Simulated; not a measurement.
Crystal: LaSb.

```
La Sb
1.0
     0.00000    3.24500    3.24500
     3.24500    0.00000    3.24500
     3.24500    3.24500    0.00000
La Sb
1 1
Direct
  0.00000 0.00000 0.00000
  0.50000 0.50000 0.50000
```

Base run:

```yaml
Program: an electronic-structure code
Functional: r2SCAN50
Potentials_or_basis: built-in PAW
Cutoff: "500 eV (not typed: the program's choice for these potentials)"
k_mesh: 4 × 4 × 4
Occupations: fermi-dirac, width 0.05 eV
Spin: no spin polarisation
```

Its results: band gap on the k mesh 1.23 eV, indirect (least direct gap 2.20 eV); pressure 2.0 GPa.

Q: The run is repeated on the same cell with these changes: functional from r2SCAN50 to HSEsol; cutoff from 500 eV (not typed: the program's choice for these potentials) to 420 eV (not typed: the program's choice for these potentials). What comes out?

A: Band gap on the k mesh none (metal or under the smearing width); pressure -0.4 GPa.

Caveats: some runs use coarse meshes; the magnetic or orbital state may not be the lowest; spin-orbit coupling is left out, which moves the levels of the heavy elements; the PAW data sets come from PBE, with cores solved anew for the run's functional, which leaves a small shift of forces and pressure; the thresholds are loose for stress.

Wall times with 2 atoms in the input: HSEsol band structure, 2.9 min on 2 threads of Intel Xeon Platinum 8259CL (Skylake/Cascade Lake); r2SCAN50 band structure, 4 min on 2 threads of AMD EPYC 7R43 (Zen 3). Each time covers all that its run computed. The hosts were shared with other jobs. The program was a development build.
